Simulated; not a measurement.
Two-dimensional strain map in KBiS2

All numbers below come from DFT PBEsol, scalar-relativistic, plane waves, PAW. Settings: plane waves to 420 eV, k-mesh 9×9×9 (Γ-centred), Gaussian smearing 0.05 eV. Spin–orbit coupling is left out, which matters for the heavy elements here. No spin polarisation. Energies are free energies at this smearing, counted from the undisturbed cell; pressure is positive in compression.

Reference structure (as given, not relaxed at this level; it stands at -1.1 GPa):

```yaml
crystal:
  lattice:
    - [2.06440, 1.19188, 7.36347]
    - [-2.06440, 1.19188, 7.36347]
    - [0.00000, -2.38376, 7.36347]
  atoms:
    - { symbol: K, position: [0.50000, 0.50000, 0.50000] }
    - { symbol: Bi, position: [0.00000, 0.00000, 0.00000] }
    - { symbol: S, position: [0.73773, 0.73773, 0.73773] }
    - { symbol: S, position: [0.26227, 0.26227, 0.26227] }
```

The cell is strained by p along both x and y and by q along z, fractional coordinates fixed. Points are written (p, q).

Energy above the undisturbed cell in meV/atom (a dash: not computed):

```csv
p \ q,-0.050,-0.025,0.000,0.050
-0.050,83.7,53.1,33.5,24.9
0.000,8.6,–,0.0,23.3
0.050,43.7,–,63.2,107.2
```

Pressure in GPa:

```
 p \ q  -0.050  -0.025  0.000  0.050
-0.050     9.4     7.2    5.1    1.7
 0.000     1.6       –   -1.1   -3.2
 0.050    -3.3       –   -4.9   -6.1
```

Gap on the k-mesh in eV:

| p \ q | -0.050 | -0.025 | 0.000 | 0.050 |
| --- | --- | --- | --- | --- |
| -0.050 | 1.41 | 1.49 | 1.56 | 1.68 |
| 0.000 | 1.20 | – | 1.38 | 1.47 |
| 0.050 | 0.99 | – | 1.15 | 1.25 |

Run times: 10 of the runs behind this (PBEsol single point; inputs of 4 atoms) needed 4.6 to 6 s of wall time each (median 5.1 s), on one thread (processor not recorded). Launch command: `dft run input.yaml --threads 1 --pin off --max-ram 1228MiB --backend cpu --events-out ev --progress --plain --runs-dir out`. The program was a development build.
